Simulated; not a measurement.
# NbRu: frozen-core PAW against all-electron methods

```
Nb Ru
1.0
     3.00000    0.00000    0.00000
     0.00000    3.00000    0.00000
     0.00000    0.00000    3.38000
Nb Ru
1 1
Direct
  0.00000 0.00000 0.00000
  0.50000 0.50000 0.50000
```

Atoms are numbered in the order listed.

The cell is COD entry 1538200, as deposited and not checked against the literature; nothing was relaxed.

Spin polarisation is left out, and whether a magnetic state lies lower isn't shown here.

Levels of theory: DFT, PBEsol, PAW with the program's default frozen-core files, scalar-relativistic; DFT, PBEsol, all-electron PAW with datasets made for the crystal, scalar-relativistic; DFT, PBEsol, all-electron LAPW, scalar-relativistic.

For PAW: a Γ-centred 11×11×10 k mesh, Fermi–Dirac smearing of 0.05 eV, cutoff 420 eV, no spin polarisation; the PAW files were made with PBE, and the program remakes their frozen cores for this functional. The crystal-made all-electron datasets (AE datasets) take a cutoff of 260 eV at this cell. LAPW targets a basis error of 0.5 meV/atom. The runs share mesh, smearing and spin set-up. Plane-wave (PAW) pressures include the program's estimate of the Pulay term.

Stress and pressure are positive in compression.

No spin–orbit coupling: at heavy atoms the gradients can be off by tens of per cent for that reason.

In a metal, gradients converge slowly with the k mesh: the values move by tens of per cent from one mesh to another, at times in sign, so only the comparison on one mesh counts.

Levels count from the Fermi level.

```tsv
quantity	PAW	AE datasets	LAPW
pressure (GPa)	4.61	4.59	4.59
stress xx (GPa)	4.73	4.73	4.73
stress zz (GPa)	4.35	4.32	4.32
highest filled level at Γ (eV)	-1.358	-1.357	-1.357
lowest empty level at Γ (eV)	0.233	0.235	0.235
highest filled level at R (eV)	-0.893	-0.891	-0.892
lowest empty level at R (eV)	0.749	0.750	0.750
highest filled level at Z (eV)	-0.658	-0.658	-0.658
lowest empty level at Z (eV)	0.189	0.188	0.188
field gradient Vzz at Ru2 (10²¹ V/m²)	?	?	–
```

Q: Give the missing entry: row "field gradient Vzz at Ru2 (10²¹ V/m²)", column "AE datasets".

A: 3.79.

Q: Fill in "PAW" for the row "field gradient Vzz at Ru2 (10²¹ V/m²)".

A: 3.64.

Timing: 3 timed runs behind this (inputs of 2 atoms) took 12 to 34 s of wall time each, on one thread of Intel Xeon 6975P-C (Granite Rapids). Launch command: `dft run input.yaml --threads 1 --pin off --max-ram 3072MiB --backend cpu --events-out ev --progress --plain --runs-dir out`. The hosts were shared, so the times are rough. The program was a development build.
